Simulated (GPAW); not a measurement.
The system is Na2S.

```
S Na
1.0
     0.00000    3.27350    3.27350
     3.27350    0.00000    3.27350
     3.27350    3.27350    0.00000
S Na
1 2
Cartesian
  0.0000 0.0000 0.0000
  4.9102 4.9102 4.9102
  1.6367 1.6367 1.6367
```

| Item | Value |
| --- | --- |
| Program | GPAW 26.7.0 |
| Task | relaxation of cell and atoms |
| Functional | PBEsol |
| Dispersion | D3(BJ)+ATM |
| Potentials or basis | PAW data sets generated in the run's folder for this functional |
| Cutoff | 800 eV |
| Basis | pw |
| k mesh | 7 × 7 × 7 |
| Occupations | fermi-dirac, width 0.05 eV |
| Spin | no spin polarisation |

At the start: pressure -2.0 GPa; volume 23.39 Å³/atom.

How do energy, volume and symmetry change on relaxing?

Over 4 steps the energy falls by 9.7 meV/atom and the volume is 21.88 Å³/atom (-6.4 %); space group Fm-3m (No. 225, to 0.05 Å).

The path:
```tsv
step	energy change (eV)	largest force (eV/Å)	pressure (GPa)	volume (Å³)
1	0.0000	0.0000	-1.96	70.16
2	-0.0034	0.0000	-1.85	69.87
3	-0.0287	0.0000	0.18	65.26
4	-0.0290	0.0000	-0.01	65.64
```

Final structure:
```xyz
3
Lattice="0.0000 3.2017 3.2017 3.2017 0.0000 3.2017 3.2017 3.2017 0.0000" Properties=species:S:1:pos:R:3 pbc="T T T"
S     0.0000    0.0000    0.0000
Na    4.8025    4.8025    4.8025
Na    1.6008    1.6008    1.6008
```

Caveat: the real-space grid changes only in steps as the cell moves.

Timing: the GPAW run behind this (3 atoms in its input) took 79 s of wall time on one thread of Arm Neoverse V2. The host was shared, so the time is rough.
